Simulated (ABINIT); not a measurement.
Runs of ABINIT 10.8.3 (patched build) on GaAs. It takes space group Imm2 (No. 44, orthorhombic). The conventional cell has a = 4.956 Å, b = 5.263 Å, c = 2.970 Å, α = 90.00°, β = 90.00°, γ = 90.00°. Around As (site symmetry mm2) lie 4 Ga at 2.67 to 2.69 Å and 2 As at 2.97 Å. Around Ga (site symmetry mm2) lie 4 As at 2.67 to 2.69 Å and 2 Ga at 2.97 Å. Measurements of this composition are mostly on another form, of space group No. 216.

```tsv
share of exact exchange	gap on the mesh (eV)	largest force (eV/Å)
0.05	none	0.01
0.25	none	(a)
0.5	none	0.08
0.35	none	0.05
0.15	none	0.01
```

Alike in all rows: task single point; level PBE0; potentials or basis SG15 NC PBE v1.2; no spin polarisation; cell as given; k mesh 3 × 3 × 3; cutoff (eV) 1252; smearing fermi-dirac 0.05 eV; the mesh is coarse, so values aren't converged.

Question: Fill in the values left out.

Answer: (a) 0.03.

Caveats: all runs use coarse meshes; exact exchange is summed on a coarse mesh, which widens gaps by tenths of an eV; the potentials were made for another functional, which shifts forces and pressure.

A k mesh can miss the band edges, and the runs leave out spin-orbit coupling on As, Ga.

A gap of «none» marks a metal or a gap under the smearing width.

Time and hardware: 5 timed runs behind this (PBE0 single point; inputs of 2 atoms) took 8.8 to 20 min of wall time each (median 14 min), on 4 MPI ranks of Arm Neoverse N1. Launch command: `mpirun --bind-to none -np 4 abinit run.abi > log 2>&1`. The hosts were shared with other jobs.
